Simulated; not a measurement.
**SiC: a line through an energy map**

One line of a two-coordinate grid on SiC (P6_3mc, No. 186; 12 atoms in the cell): equal normal strain along x, y and z is varied, at amplitude of mode 32 (840 cm⁻¹) = −0.072 Å.

The COD entry's cell or inner coordinates are ideal or old and differ from later refinements, so a difference from it is no clean test against experiment.

Program: an electronic-structure code. Level of theory: DFT LDA, scalar-relativistic, plane waves, PAW. These are calculated values, not measurements.

6 further runs of the same task are left out: 6 set aside as unsound or not needed.

### 1 The starting structure

The structure is hexagonal, space group P6_3mc (No. 186). The conventional cell has a = 3.059 Å, b = 3.059 Å, c = 15.011 Å, α = 90.00°, β = 90.00°, γ = 120.00°. Si (site symmetry 3m) is surrounded by 4 C at 1.87 to 1.88 Å. C (site symmetry 3m) has 4 Si at 1.87 to 1.88 Å as nearest neighbours.

As a file:

```
Si C
1.0
     3.05924    0.00000    0.00000
    -1.52962    2.64938    0.00000
     0.00000    0.00000   15.01087
Si C
6 6
Direct
  0.00000 0.00000 0.12504
  0.00000 0.00000 0.62504
  0.33333 0.66667 0.29182
  0.66667 0.33333 0.79182
  0.33333 0.66667 0.95831
  0.66667 0.33333 0.45831
  0.00000 0.00000 0.99969
  0.00000 0.00000 0.49969
  0.33333 0.66667 0.16683
  0.66667 0.33333 0.66683
  0.33333 0.66667 0.83332
  0.66667 0.33333 0.33332
```

It is the result of an earlier relaxation at this level (volume 10.14 Å³/atom; gap on the mesh: 1.98 eV).

### 2 Plan of the line

The energy is mapped over a normal mode and a strain (zone-centre modes of the cell shown) (x along [1 0 0], y along [1 2 0], z along [0 0 1] of the conventional cell).

First coordinate, amplitude of mode 32 (840 cm⁻¹), largest displacement in the unstrained cell: 11 values from −0.072 Å. Second coordinate, equal normal strain along x, y and z: 7 values from −2.50 %.

Nothing else is relaxed (the pattern is fixed in fractional coordinates). Energies count from the relaxed high-symmetry cell. Points are written as (first, second).

The modes come from a phonon run on the reference cell, made beforehand.

The patterns, per unit of each coordinate (Å):

| atom | x1 | y1 | z1 |
| --- | --- | --- | --- |
| Si1 | 0.000 | 0.000 | -0.013 |
| Si2 | 0.000 | 0.000 | 0.013 |
| Si3 | 0.000 | 0.000 | -0.013 |
| Si4 | 0.000 | 0.000 | 0.013 |
| Si5 | 0.000 | 0.000 | -0.010 |
| Si6 | 0.000 | 0.000 | 0.010 |
| C7 | 0.000 | 0.000 | 1.000 |
| C8 | 0.000 | 0.000 | -1.000 |
| C9 | 0.000 | 0.000 | -0.931 |
| C10 | 0.000 | 0.000 | 0.931 |
| C11 | 0.000 | 0.000 | -0.962 |
| C12 | 0.000 | 0.000 | 0.962 |

### 3 Point (−0.072 Å, −2.50 %)

Input file input.yaml:

```yaml
crystal:
  lattice:
    - [2.9827636481, 0.0, 0.0]
    - [-1.4913818241, 2.5831490928, 0.0]
    - [0.0, 0.0, 14.6355963915]
  atoms:
    - { symbol: Si, position: [0.0, 0.0, 0.1251003352] }
    - { symbol: Si, position: [0.0, 0.0, 0.6249798408] }
    - { symbol: Si, position: [0.3333333333, 0.6666666667, 0.2918796248] }
    - { symbol: Si, position: [0.6666666667, 0.3333333333, 0.7917563358] }
    - { symbol: Si, position: [0.3333333333, 0.6666666667, 0.9583553021] }
    - { symbol: Si, position: [0.6666666667, 0.3333333333, 0.4582593905] }
    - { symbol: C, position: [0.0, 0.0, 0.9948908682] }
    - { symbol: C, position: [0.0, 0.0, 0.5044839176] }
    - { symbol: C, position: [0.3333333333, 0.6666666667, 0.1712933415] }
    - { symbol: C, position: [0.6666666667, 0.3333333333, 0.6623627861] }
    - { symbol: C, position: [0.3333333333, 0.6666666667, 0.8379312991] }
    - { symbol: C, position: [0.6666666667, 0.3333333333, 0.3287069585] }
basis:
  ecutwfc: 520.0
kpoints:
  mp_grid: { grid: [12, 12, 2] }
hamiltonian:
  xc: lda
  pseudopotentials: { kind: paw, paw: { folder: soft_1 } }
scf:
  occupations: { method: gaussian, width: 0.05 }
output:
  forces: true
  stress: true
  eigenvalues: true
```

On the command line:

```
dft run input.yaml --threads 4 --pin off --max-ram 8192MiB --backend cpu --events-out ev --progress --plain --runs-dir out
```

What it wrote, shortened:

```text
Warning: <dir> the record states the generating functional pbe (its physics header spells it `PBE`), which answers neither for hamiltonian.xc's functional nor for the lda family's — results may be inconsistent (PPs are generated against a specific XC)
[...]
Warning: RAYON_NUM_THREADS=4 ignored (pool sized by the plan → 4); use --threads N
[...]
Pseudopotentials: kind: paw
Pseudopotential: Si, paw, valence charge 4, recommended cutoff 420 eV (normal), <dir>
Pseudopotential: C, paw, valence charge 4, recommended cutoff 420 eV (normal), <dir>
Functional definition: SPW92
[...]
Crystal: 12 atoms, lattice volume = 112.766 Å³
Basis set: ecut = 520 eV, 3079 PW (Γ)
Bands: 36, of which v1, the nominal top of the filled ones, is band 24 counted from 1 (23 counted from 0)
Symmetry: 6 space group operations
Space group: P3m1 (ITA 156), of the structure as read, at distance tolerance 4.8e-5 Å
k-points: 38 of 288 (time reversal used)
[...]
SCF iter   1: F=—  HF=-5123.359559 eV  |F-HF|=—  |Δ(HF+E_count)|=         —  Δρ=1.59e-1  dr2=3.33e1  ethr=3.10e-3  ⟨swp⟩=7.5  Hψ=7661  notcnv=0  defer=17
[...]
SCF iter   9: F=-5112.220750 eV  HF=-5112.220750 eV  |F-HF|=2.62e-9  |Δ(HF+E_count)|=   2.95e-8  Δρ=1.77e-6  dr2=4.03e-9  ethr=2.08e-10  ⟨swp⟩=5.0  Hψ=4408  notcnv=0
[...]
SCF converged after 9 iterations
Free energy (F): -5112.220750 eV
[...]
E sigma→0 (E₀):  -5112.220750 eV
Fermi energy:    11.530282 eV
[...]
--- Forces (eV/Å), atoms counted from 1 ---
  atom   1  Si    -0.00000000     0.00000000    -0.06839277
  atom   2  Si     0.00000000    -0.00000000     0.50895957
  atom   3  Si    -0.00000000     0.00000000     0.34467008
  atom   4  Si     0.00000000    -0.00000000     0.08189934
  atom   5  Si     0.00000000    -0.00000000     0.39068813
  atom   6  Si     0.00000000     0.00000000     0.07904344
  atom   7  C      0.00000000     0.00000000     2.37164093
  atom   8  C     -0.00000000    -0.00000000    -2.85170598
[...]
--- Stress (GPa, compression-positive) ---
       20.850986       0.000000      -0.000000
        0.000000      20.850986       0.000000
        0.000000       0.000000      22.466458
  P = ⅓ Tr σ = 21.3895 GPa (213.895 kbar)
--- Band table (eV; the first three rows and the last of 38) ---
[...]
```

Run time: 5.6 s. Hardware: 4 threads of Arm Neoverse V1, shared host; peak memory 0.47 GiB.

On the map this point reads 1.04 eV.

### 4 Changing settings: mp_grid.shift [0.5, 0.5, 0.5], occupations.method tetrahedron, width left out

Changes to input.yaml since step 3:

```diff
@@ -21,3 +21,3 @@
 kpoints:
-  mp_grid: { grid: [12, 12, 2] }
+  mp_grid: { grid: [12, 12, 2], shift: [0.5, 0.5, 0.5] }
 hamiltonian:
@@ -26,6 +26,6 @@
 scf:
-  occupations: { method: gaussian, width: 0.05 }
+  occupations: { method: tetrahedron }
 output:
   forces: true
+  eigenvalues: true
   stress: true
-  eigenvalues: true
```

On the command line:

```
dft run input.yaml --threads 4 --pin off --max-ram 8192MiB --backend cpu --events-out ev --progress --plain --runs-dir out
```

What it wrote:

```text
Warning: output.forces, output.stress, relax.cell or npt_langevin: where a Kohn–Sham band that disperses or a degenerate level is filled in part under the method tetrahedron, the forces or the stress that this run publishes need not agree with its energy (scf.occupations.method in the input reference, under Limitations); prefer a smearing scheme for the forces or the stress
Warning: <dir> the record states the generating functional pbe (its physics header spells it `PBE`), which answers neither for hamiltonian.xc's functional nor for the lda family's — results may be inconsistent (PPs are generated against a specific XC)
Warning: <dir> the record states the generating functional pbe (its physics header spells it `PBE`), which answers neither for hamiltonian.xc's functional nor for the lda family's — results may be inconsistent (PPs are generated against a specific XC)
Warning: crystal.symmetry: narrowed to the stabiliser of the k-point mesh — unitary ops 6 → 2; excluded 4 operations that carry a point of the 12×12×2 mesh (shift [0.5, 0.5, 0.5]) off the mesh (the run samples exactly the mesh kpoints.mp_grid names, as under crystal.symmetry.detect: false, and its converged state has the mesh's symmetry, not the crystal's; ε∞, the Born charges and the force constants of a linear response (`dielectric:` by the response, `phonons.method: dfpt`) are averaged over those of the crystal's operations that the state keeps within a tolerance, where `mesh_tensors`, `unaveraged_element` or `gamma_mean_max_change_ev_ang2` stands beside them; a row that `dielectric.field_direction` solves alone is averaged likewise, with nothing beside; a Γ-centred mesh of equal divisions is mapped onto itself by every operation and keeps the whole group, as does a half-shifted one under kpoints.further_shifts: images)
Warning: RAYON_NUM_THREADS=4 ignored (pool sized by the plan → 4); use --threads N
Engine: dft, aarch64-unknown-linux-gnu
[... 4 set-up lines as earlier in the session ...]
  exchange = slater_x
  correlation = pw_c
Crystal: 12 atoms, lattice volume = 112.766 Å³
Basis set: ecut = 520 eV, 3079 PW (Γ)
Bands: 36, of which v1, the nominal top of the filled ones, is band 24 counted from 1 (23 counted from 0)
Symmetry: 2 space group operations
k-points: 78 of 288 (time reversal used)
Non-local potential: Si, projectors of the file, l = 0: 2, l = 1: 2, l = 2: 1
Non-local potential: C, projectors of the file, l = 0: 2, l = 1: 2, l = 2: 1
PAW form: soft (Blöchl's): semilocal exchange-correlation on the pseudo side does not see the compensation charge
PAW frozen core: Si, regenerated for the run's functional, and the local potential with it (the file was generated under x = pbe(κ = 0.804, μ = 0.2195149727645171), c = pbe(β = 0.06672455060314922))
PAW frozen core: C, regenerated for the run's functional, and the local potential with it (the file was generated under x = pbe(κ = 0.804, μ = 0.2195149727645171), c = pbe(β = 0.06672455060314922))
PAW one-centre angular grid: Si, 110 points (default); XC on 64 Gauss nodes
PAW one-centre angular grid: C, 110 points (default); XC on 64 Gauss nodes
Initial density: superposition of atomic densities (chi_scale 0.1, normalization cell, long waves kept (reshape's long-wave potential 0.01 eV rms))
Initial wavefunctions: pseudopotential atomic-orbital guess
Functional: x = slater, c = lda
SCF iter   1: F=—  HF=-5123.359619 eV  |F-HF|=—  |Δ(HF+E_count)|=         —  Δρ=1.59e-1  dr2=3.33e1  ethr=3.10e-3  ⟨swp⟩=7.3  Hψ=15377  notcnv=0  defer=49
preconditioner: auto → none  [insulator: Δε(μ)=4.066 eV  Ē_g=13.530 eV  n_scr=10 (ndim 8)  ℏωp=24.2 eV  f_vac=0.000  ε∞_Penn≈4.2]
SCF iter   2: F=—  HF=-5112.957841 eV  |F-HF|=—  |Δ(HF+E_count)|=    1.04e1  Δρ=5.20e-2  dr2=2.37e0  ethr=3.10e-3  ⟨swp⟩=4.6  Hψ=7899  notcnv=0  defer=553
SCF iter   3: F=—  HF=-5112.303852 eV  |F-HF|=—  |Δ(HF+E_count)|=   6.54e-1  Δρ=2.04e-2  dr2=3.30e-1  ethr=3.10e-3  ⟨swp⟩=3.2  Hψ=5354  notcnv=0  defer=585
SCF iter   4: F=—  HF=-5112.281782 eV  |F-HF|=—  |Δ(HF+E_count)|=   2.21e-2  Δρ=8.15e-3  dr2=2.85e-1  ethr=6.87e-4  ⟨swp⟩=4.3  Hψ=4665  notcnv=0  defer=585
SCF iter   5: F=—  HF=-5112.242554 eV  |F-HF|=—  |Δ(HF+E_count)|=   3.92e-2  Δρ=3.38e-3  dr2=1.33e-1  ethr=5.93e-4  ⟨swp⟩=3.6  Hψ=4693  notcnv=0  defer=580
SCF iter   6: F=—  HF=-5112.221287 eV  |F-HF|=—  |Δ(HF+E_count)|=   2.13e-2  Δρ=1.03e-3  dr2=3.04e-3  ethr=2.77e-4  ⟨swp⟩=3.7  Hψ=3608  notcnv=0  defer=580
SCF iter   7: F=—  HF=-5112.221011 eV  |F-HF|=—  |Δ(HF+E_count)|=   2.76e-4  Δρ=3.91e-4  dr2=5.02e-4  ethr=6.34e-6  ⟨swp⟩=3.7  Hψ=4897  notcnv=0  defer=580
SCF iter   8: F=—  HF=-5112.220916 eV  |F-HF|=—  |Δ(HF+E_count)|=   9.48e-5  Δρ=1.49e-4  dr2=3.32e-5  ethr=1.05e-6  ⟨swp⟩=3.6  Hψ=4174  notcnv=0  defer=578
SCF iter   9: F=—  HF=-5112.220874 eV  |F-HF|=—  |Δ(HF+E_count)|=   4.16e-5  Δρ=4.88e-5  dr2=1.90e-6  ethr=6.92e-8  ⟨swp⟩=3.2  Hψ=4618  notcnv=0  defer=578
SCF iter  10: F=—  HF=-5112.220875 eV  |F-HF|=—  |Δ(HF+E_count)|=   4.97e-7  Δρ=2.50e-5  dr2=2.33e-6  ethr=3.96e-9  ⟨swp⟩=4.8  Hψ=5325  notcnv=0  defer=578
SCF iter  11: F=—  HF=-5112.220875 eV  |F-HF|=—  |Δ(HF+E_count)|=   2.50e-7  Δρ=1.52e-5  dr2=4.64e-7  ethr=3.96e-9  ⟨swp⟩=4.3  Hψ=4205  notcnv=0  defer=578
SCF iter  12: F=-5112.220875 eV  HF=-5112.220875 eV  |F-HF|=2.16e-8  |Δ(HF+E_count)|=   4.58e-8  Δρ=6.07e-6  dr2=3.48e-8  ethr=2.08e-10  ⟨swp⟩=12.7  Hψ=17062  notcnv=0
SCF 1 converged in 12 iterations: F = -5112.220875 eV  dr2 = 3.48e-8
SCF converged after 12 iterations
Stability not checked: this state was not tested for a lower state beside it, because cold or Methfessel-Paxton smearing, or corrected tetrahedra, fill the levels in a way that the test cannot read (fill_not_monotonic; see scf.lower_state_search)
Free energy (F): -5112.220875 eV
Harris-Foulkes:  -5112.220875 eV  (|F-HF|=2.16e-8)
Internal energy: -5112.220875 eV  (E = F + TS)
E sigma→0 (E₀):  -5112.220875 eV
Fermi energy:    10.551674 eV
--- Per-component energies (eV) ---
  E_band       = 210.093989
  E_kinetic    = 831.835746
  E_local      = -553.061735  (includes V_loc(G=0)·N_el)
  E_nonlocal   = 290.920024
  E_hartree    = 186.706043
  E_xc         = -640.132162
  E_vxc        = -665.925237  (∫ρ·V_xc dr)
  E_paw        = -3468.467735  (= ΣΔE_a)
  E_vpaw       = -67.086537  (= ΣTr[D̂ρ^β])
  E_aug_tail   = 0.000058  (compensation charges beyond the density's cutoff)
  E_ewald      = -1760.904094
  E_core_change = 0.882980  (= ΣΔE_core)
  E_smearing   = -0.000000  (= −TS)
  E_closure    = 0.000000  (closes the sum)
  Σ components = -5112.220875   (vs F -5112.220875, Δ=0.00e0)
--- Forces (eV/Å), atoms counted from 1 ---
  atom   1  Si    -0.00001782     0.00001029    -0.06852784
  atom   2  Si     0.00001661    -0.00000959     0.50878601
  atom   3  Si    -0.00001361     0.00000786     0.34457770
  atom   4  Si     0.00002247    -0.00001297     0.08182259
  atom   5  Si     0.00001417    -0.00000818     0.39089636
  atom   6  Si    -0.00002011     0.00001161     0.07899489
  atom   7  C     -0.00002307     0.00001332     2.37168570
  atom   8  C      0.00003139    -0.00001812    -2.85145724
  atom   9  C      0.00001219    -0.00000704    -2.62997865
  atom  10  C     -0.00001764     0.00001018     2.22935319
  atom  11  C     -0.00002072     0.00001196    -2.73613352
  atom  12  C      0.00001652    -0.00000954     2.27995043
  max |Σ_I F_I| component: 3.04e-5 eV/Å
--- Stress (GPa, compression-positive) ---
       20.850423       0.000484      -0.000025
        0.000484      20.850982       0.000014
       -0.000025       0.000014      22.466787
  P = ⅓ Tr σ = 21.3894 GPa (213.894 kbar)
--- Band table (eV; the first three rows and the last of 78) ---
  k-point 0: bands = ["-5.4846", "-5.1962", "-4.6435", "-3.7244", "-2.7060", "-1.7114", "1.7159", "3.1641", "5.0608", "7.1047", "8.8195", "8.8596", "9.0150", "9.1139", "9.2066", "9.3160", "9.4638", "9.7998", "9.9462", "10.1249", "10.1959", "10.2724", "10.4170", "10.4898", "16.7582", "16.8941", "17.1180", "17.3309", "17.5945", "17.6603", "17.9387", "18.0914", "18.1784", "18.2659", "18.4046", "18.5419"]
  k-point 1: bands = ["-5.1609", "-4.8745", "-4.3263", "-3.4138", "-2.4086", "-1.4352", "2.0099", "3.4069", "5.2094", "6.9990", "7.4941", "7.7089", "8.0255", "8.3948", "8.5869", "8.7705", "8.8462", "9.0874", "9.3075", "9.5152", "9.7167", "10.0088", "10.2134", "10.3116", "15.9804", "16.1614", "16.5390", "16.8868", "17.4390", "17.6102", "18.0240", "18.3206", "18.5033", "18.5979", "18.7433", "18.8823"]
  k-point 2: bands = ["-5.1609", "-4.8745", "-4.3263", "-3.4138", "-2.4086", "-1.4351", "2.0097", "3.4076", "5.2079", "6.9972", "7.5105", "7.7118", "7.9946", "8.4357", "8.5686", "8.7247", "8.8815", "9.0957", "9.2774", "9.5510", "9.7095", "10.0057", "10.2212", "10.3025", "15.9533", "16.2263", "16.4675", "16.9176", "17.4558", "17.6422", "18.0226", "18.2377", "18.4453", "18.6205", "18.8099", "18.9094"]
  k-point 77: bands = ["-2.0412", "-1.8437", "-1.4582", "-0.9427", "-0.4701", "-0.1404", "1.6561", "1.9773", "2.3692", "2.8663", "3.2033", "3.9110", "5.4044", "6.1624", "6.9835", "7.1425", "7.3559", "7.3779", "7.7291", "8.4676", "8.4704", "8.9015", "9.0121", "9.4146", "12.5447", "12.7185", "13.9437", "14.3247", "15.4023", "15.7432", "16.2139", "16.7969", "17.5100", "17.9957", "18.1522", "18.6594"]
```

It took 13 s on 4 threads of Arm Neoverse V1, shared host; peak memory 0.6 GiB.

| run | ending | energy change | pressure (GPa) | gap (eV) | force (eV/Å) | cycles | time |
| --- | --- | --- | --- | --- | --- | --- | --- |
| step 3 | converged | 0 | 21.4 | 1.89 | 2.85 | 9 | 5.6 s |
| variant | converged | 0.0 meV/atom (σ→0) | 21.4 | 1.98 | 2.85 | 12 | 13 s |

Changing the k-point mesh and smearing moves the energy by 0.0 meV/atom (σ→0 values), and the gap on the mesh goes from 1.89 to 1.98 eV. More than one kind of setting changed, and this run alone doesn't tell their shares apart. A gap read on a mesh depends on which points the mesh holds, and a coarse mesh shifts the density too. Cost: 12 SCF cycles against 9, 13 s against 5.6 s.

### 5 The run at (−0.072 Å, −1.67 %)

Changes to input.yaml since step 3:

```diff
@@ -2,5 +2,5 @@
   lattice:
-    - [2.9827636481, 0.0, 0.0]
-    - [-1.4913818241, 2.5831490928, 0.0]
-    - [0.0, 0.0, 14.6355963915]
+    - [3.0081553797, 0.0, 0.0]
+    - [-1.5040776899, 2.6051389773, 0.0]
+    - [0.0, 0.0, 14.7601865966]
   atoms:
```

On the command line:

```
dft run input.yaml --threads 4 --pin off --max-ram 8192MiB --backend cpu --events-out ev --progress --plain --runs-dir out
```

What it wrote, shortened:

```text
Warning: <dir> the record states the generating functional pbe (its physics header spells it `PBE`), which answers neither for hamiltonian.xc's functional nor for the lda family's — results may be inconsistent (PPs are generated against a specific XC)
[...]
Warning: RAYON_NUM_THREADS=4 ignored (pool sized by the plan → 4); use --threads N
[...]
[... 4 set-up lines as earlier in the session ...]
[...]
Crystal: 12 atoms, lattice volume = 115.671 Å³
Basis set: ecut = 520 eV, 3115 PW (Γ)
Bands: 36, of which v1, the nominal top of the filled ones, is band 24 counted from 1 (23 counted from 0)
[... 1 set-up line as earlier in the session ...]
Space group: P3m1 (ITA 156), of the structure as read, at distance tolerance 4.9e-5 Å
k-points: 38 of 288 (time reversal used)
[...]
SCF iter   1: F=—  HF=-5123.177934 eV  |F-HF|=—  |Δ(HF+E_count)|=         —  Δρ=1.53e-1  dr2=3.22e1  ethr=3.10e-3  ⟨swp⟩=7.4  Hψ=7623  notcnv=0  defer=19
[...]
SCF iter   9: F=-5112.539440 eV  HF=-5112.539440 eV  |F-HF|=1.74e-9  |Δ(HF+E_count)|=   2.84e-8  Δρ=1.70e-6  dr2=3.13e-9  ethr=2.08e-10  ⟨swp⟩=5.0  Hψ=4411  notcnv=0
[...]
SCF converged after 9 iterations
Free energy (F): -5112.539440 eV
[...]
E sigma→0 (E₀):  -5112.539440 eV
Fermi energy:    11.193349 eV
[...]
--- Forces (eV/Å), atoms counted from 1 ---
  atom   1  Si     0.00000000     0.00000000    -0.00201561
  atom   2  Si     0.00000000     0.00000000     0.43597798
  atom   3  Si    -0.00000000     0.00000000     0.26966620
  atom   4  Si     0.00000000    -0.00000000     0.13239554
  atom   5  Si     0.00000000    -0.00000000     0.31001928
  atom   6  Si     0.00000000     0.00000000     0.12873811
  atom   7  C      0.00000000     0.00000000     2.25691001
  atom   8  C     -0.00000000    -0.00000000    -2.71970332
[...]
--- Stress (GPa, compression-positive) ---
       13.388588       0.000000       0.000000
        0.000000      13.388588       0.000000
        0.000000       0.000000      14.965867
  P = ⅓ Tr σ = 13.9143 GPa (139.143 kbar)
--- Band table (eV; the first three rows and the last of 38) ---
[...]
```

Wall time 5.7 s (4 threads of Arm Neoverse V1, shared host); peak memory 0.47 GiB.

Energy on the map's scale: 0.72 eV.

### 6 The run at (−0.072 Å, −0.83 %)

Changes to input.yaml since step 5:

```diff
@@ -2,5 +2,5 @@
   lattice:
-    - [3.0081553797, 0.0, 0.0]
-    - [-1.5040776899, 2.6051389773, 0.0]
-    - [0.0, 0.0, 14.7601865966]
+    - [3.0338530357, 0.0, 0.0]
+    - [-1.5169265179, 2.6273938003, 0.0]
+    - [0.0, 0.0, 14.8862778886]
   atoms:
```

On the command line:

```
dft run input.yaml --threads 4 --pin off --max-ram 8192MiB --backend cpu --events-out ev --progress --plain --runs-dir out
```

What it wrote, shortened:

```text
[...]
SCF converged after 9 iterations
Free energy (F): -5112.734015 eV
[...]
E sigma→0 (E₀):  -5112.734015 eV
Fermi energy:    10.861090 eV
[...]
--- Forces (eV/Å), atoms counted from 1 ---
  atom   1  Si    -0.00000000     0.00000000     0.06072258
  atom   2  Si     0.00000000    -0.00000000     0.36612531
  atom   3  Si    -0.00000000     0.00000000     0.19830510
  atom   4  Si     0.00000000    -0.00000000     0.18018437
  atom   5  Si     0.00000000    -0.00000000     0.23354790
  atom   6  Si     0.00000000     0.00000000     0.17615283
  atom   7  C     -0.00000000    -0.00000000     2.14565148
  atom   8  C      0.00000000    -0.00000000    -2.59184652
[...]
--- Stress (GPa, compression-positive) ---
        6.563558       0.000000      -0.000000
        0.000000       6.563558       0.000000
       -0.000000       0.000000       8.098376
  P = ⅓ Tr σ = 7.0752 GPa (70.752 kbar)
--- Band table (eV; the first three rows and the last of 38) ---
[...]
```

It took 5.8 s on 4 threads of Arm Neoverse V1, shared host; peak memory 0.48 GiB.

Energy on the map's scale: 0.53 eV.

(Continued in part 2 of 2.)
